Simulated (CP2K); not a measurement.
Runs of CP2K 2026.2 on TiSe2. It takes space group P-3m1 (No. 164, trigonal). The conventional cell has a = 3.536 Å, b = 3.536 Å, c = 6.004 Å, α = 90.00°, β = 90.00°, γ = 120.00°. Se (site symmetry 3m) is surrounded by 3 Ti at 2.55 Å. Ti (site symmetry -3m) is surrounded by 6 Se at 2.55 Å. 

```tsv
level	cutoff of the non-local correlation (Ry)	D3 from the s-dftd3 library (D3_REFERENCE_CODE)	cutoff radius of the dispersion sum (A)	gap on the mesh (eV)	pressure (GPa)	largest force (eV/Å)
r2SCAN+rVV10	300	-	-	none	(b)	0.10
r2SCAN+D3(BJ)+ATM	-	yes	20	none	-0.4	0.14
r2SCAN+D3(BJ)	-	yes	20	none	(a)	0.14
r2SCAN+D4	-	-	20	none	0.1	0.15
r2SCAN	-	-	-	none	0.9	0.15
```

Alike in all rows: task single point; potentials or basis POTENTIAL_UZH Se GTH-SCAN-q6, Ti GTH-SCAN-q12; TZVP-MOLOPT-SCAN-GTH basis; no spin polarisation; cell as given; k mesh 9 × 9 × 5; smearing fermi-dirac 0.05 eV.

Q: Fill in the values left out.

A: (a) -0.6; (b) 0.2.

Caveats: the basis of atomic orbitals isn't converged, which shifts pressures, moduli and gaps.

A k mesh can miss the band edges, and the runs leave out spin-orbit coupling on Se.

A gap of «none» marks a metal or a gap under the smearing width.

Timing: 5 timed runs behind this (inputs of 3 atoms) took 1.8 to 2 min of wall time each (median 1.9 min), on one thread of Arm Neoverse V1. Of these: r2SCAN+D3(BJ) single point, 1.8 min; r2SCAN+D4 single point, 1.8 min; r2SCAN single point, 1.9 min. Each time covers all that its run computed. The hosts were shared, so the times are rough.
